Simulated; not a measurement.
## NaH: the effect of functional

NaH:

```xyz
2
Lattice="0.0000 2.4070 2.4070 2.4070 0.0000 2.4070 2.4070 2.4070 0.0000" Properties=species:S:1:pos:R:3 pbc="T T T"
Na    0.0000    0.0000    0.0000
H     2.4070    2.4070    2.4070
```

The cell isn't the ideal one: volume scaled by 0.96.

Alike in all runs:

| Item | Value |
| --- | --- |
| Program | unnamed code |
| Task | single point |
| Potentials or basis | all-electron LAPW, scalar-relativistic |
| Basis error allowed | 0.001 eV/atom |
| k mesh | 9 × 9 × 9 |
| Occupations | fermi-dirac, width 0.05 eV |
| Spin | no spin polarisation |

Task: One run gave: gap on the mesh 3.89 eV; pressure -0.3 GPa. Which functional did it use?
A. r2SCAN
B. PBEsol
C. LDA

Result: B.

```tsv
functional	cutoff	gap on the mesh (eV)	pressure (GPa)
LDA	155 eV (chosen from the basis error)	3.74	-1.9
PBEsol	155 eV (chosen from the basis error)	3.89	-0.3
r2SCAN	157 eV (chosen from the basis error)	4.69	-0.3
```

Caveats: an odd mesh through Γ misses points on the zone boundary, where band edges often lie.

Runs at the PBE level aren't shown here.

Wall time of the runs with 2 atoms in the input: PBEsol single point, 1.2 s; LDA single point, 1.5 s; r2SCAN single point, 1.7 s. They ran on one thread of Intel Xeon 6975P-C (Granite Rapids). The times give a sense of scale, and aren't a controlled comparison. The hosts were shared, so the times are rough. The program was a development build.
